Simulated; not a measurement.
# Stationary points along a deformation path in TlI

Theory: DFT PBE+D3(BJ), scalar-relativistic, plane waves, PAW. The runs took a 420 eV cutoff, a Γ-centred 8×8×6 mesh and Gaussian smearing (0.05 eV). Spin–orbit coupling is left out, which can shift energies with elements as heavy as these. No spin polarisation. Energies are free energies at this smearing, counted from the undisturbed cell; pressure is positive in compression.

Reference structure (as given, not relaxed at this level; it stands at -0.1 GPa, and it needn't be the usual structure):

```
Tl I
1.0
     2.29100   -6.46000    0.00000
     2.29100    6.46000    0.00000
     0.00000    0.00000    5.25100
Tl I
2 2
Direct
  0.60800 0.39200 0.25000
  0.39200 0.60800 0.75000
  0.86670 0.13330 0.25000
  0.13330 0.86670 0.75000
```

At fixed volume and fractional coordinates, lengths along (0.000, 0.000, 1.000) are scaled against those across it; ρ is that ratio over its starting value. V = 38.857 Å³/atom. Δσ is the stress along the axis less the mean stress across it (compression positive).

```
    ρ  ΔE (meV/atom)  Δσ (GPa) space group
0.850           26.0      1.86         Cmcm
0.920            7.3      1.04         Cmcm
0.960            1.8      0.54         Cmcm
1.000            0.0      0.01         Cmcm
1.050            2.6     -0.68         Cmcm
1.100           10.4     -1.40         Cmcm
1.200           40.6     -2.93         Cmcm
```

How does the stress give the slope of the energy, and where is the energy stationary?

Along the path d ln(length) is 2/3 d ln ρ on the axis and −1/3 d ln ρ across it, so dE/d ln ρ = −(2/3) V Δσ: the energy falls with ρ where Δσ is positive. Δσ vanishes or changes sign at ρ = 1.000 (Cmcm), a minimum at 0.0 meV/atom. Pairs of stationary points between two samples would go unseen, and could change a minimum read from distant neighbours into a maximum.

Integrate that slope from ρ = 1 to 0.850 by the trapezoid rule.

With V/N in Å³ and 1 eV/Å³ = 160.2 GPa the slopes at ρ = 1.000, 0.960, 0.920, 0.850 are -2, -87, -168, -301 meV/atom per unit of ln ρ. The steps add 1.8 + 5.4 + 18.6 = 25.8 meV/atom, against 26.0 from the energies; the trapezoid rule misses the curvature of the slope within each step.

Forces appear on the atoms along this scan, and letting them relax would lower the energy and soften the response.

Cost: 7 of the runs behind this (PBE+D3(BJ) single point; inputs of 4 atoms) took 11 to 13 s of wall time each (median 11 s), on one thread (processor not recorded). Launch command: `dft run input.yaml --threads 1 --pin off --max-ram 1228MiB --backend cpu --events-out ev --progress --plain --runs-dir out`. The program was a development build.
